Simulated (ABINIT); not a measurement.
YN in ABINIT: the effect of functional

YN:

```
Y N
1.0
     0.00000    2.43850    2.43850
     2.43850    0.00000    2.43850
     2.43850    2.43850    0.00000
Y N
1 1
Direct
  0.00000 0.00000 0.00000
  0.50000 0.50000 0.50000
```

Alike in all runs:

- Program: ABINIT 10.8.3 (patched build)
- Task: band structure
- k mesh: 9 × 9 × 9
- Occupations: fermi-dirac, width 0.05 eV
- Spin: no spin polarisation

```csv
functional,potentials or basis,cutoff,gap on the mesh (eV)
PBE,JTH PAW PBE v2.0,707 eV,0.24
LDA,JTH PAW LDA v2.0,707 eV,0.15
PBEsol,JTH PAW PBE v2.0,707 eV,0.16
r2SCAN,JTH PAW PBE v2.0,844 eV,?
TB-mBJ,JTH PAW LDA v2.0,844 eV,1.22
```

Q: What does the run with functional r2SCAN give?

A: gap on the mesh 0.60 eV.

Caveats: the constant c of TB-mBJ comes from the pseudo density here, which moves gaps by up to 0.3 eV between sets of potentials (some runs).

A k mesh can miss the band edges.

Cost: 5 timed runs behind this (inputs of 2 atoms) took 56 s to 9.4 min of wall time each (median 66 s), on one thread of Intel Xeon Platinum 8259CL (Skylake/Cascade Lake). The hosts were shared with other jobs, which can slow a run.
